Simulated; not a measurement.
## RbH: stiffness from a series of strains

```yaml
crystal:
  lattice:
    - [0.00000, 3.01850, 3.01850]
    - [3.01850, 0.00000, 3.01850]
    - [3.01850, 3.01850, 0.00000]
  atoms:
    - { symbol: Rb, position: [0.00000, 0.00000, 0.00000] }
    - { symbol: H, position: [0.50000, 0.50000, 0.50000] }
```

Atoms are numbered in the order listed.

Conventional cell: a = 6.037 Å, b = 6.037 Å, c = 6.037 Å, α = 90.00°, β = 90.00°, γ = 90.00°. Rb (atom 1) has 6 H at 3.02 Å as nearest neighbours. H (atom 2) has 6 Rb at 3.02 Å as nearest neighbours.

The cell is COD entry 9008709, as deposited and not checked against the literature; nothing was relaxed.

The calculation used DFT, PBEsol, all-electron LAPW, scalar-relativistic.

Numerical set-up: a Γ-centred 9×9×9 k mesh, Fermi–Dirac smearing of 0.01 eV, basis error target 1 meV/atom, no spin polarisation.

The strain is applied along the Cartesian axes of the cell as listed (the other components stay zero). Fractional coordinates are held (clamped ions).

σ is the change of stress from the unstrained cell, whose pressure is -0.62 GPa (positive in compression); in σ tension is positive, so slopes are stress–strain coefficients at that pressure.

Only quantities that a quadratic follows smoothly over the whole series are listed; rougher ones are left out.

```tsv
εxx = εyy	σzz (GPa)	σxx (GPa)
-0.0200	-0.16	-0.59
-0.0100	-0.08	-0.28
0.0000	0.00	0.00
0.0200	0.15	0.46
```

(1) Fit the series and read off the stiffness at zero strain.

(2) One run, at εxx = εyy = 0.0100, is withheld. Predict its row.

Answers

(1) Least-squares fits y = p0 + p1 x + p2 x² to the rows give σzz (GPa): p1 = 7.76, p2 = -11; σxx (GPa): p1 = 26.3, p2 = -160. So 2 C12 = 8 GPa and C11 + C12 = 26 GPa.

(2) The fits give 0.08, 0.25; the run gave 0.08, 0.24.

Time and hardware: 5 timed runs behind this (inputs of 2 atoms) took 3.9 to 4.5 s of wall time each (median 4.2 s), on one thread of Arm Neoverse V1 or Intel Xeon Platinum 8488C (Sapphire Rapids). Launch command: `dft run input.yaml --threads 1 --pin off --max-ram 3072MiB --backend cpu --events-out ev --progress --plain --runs-dir out`. The hosts were shared, and the program was a development build.
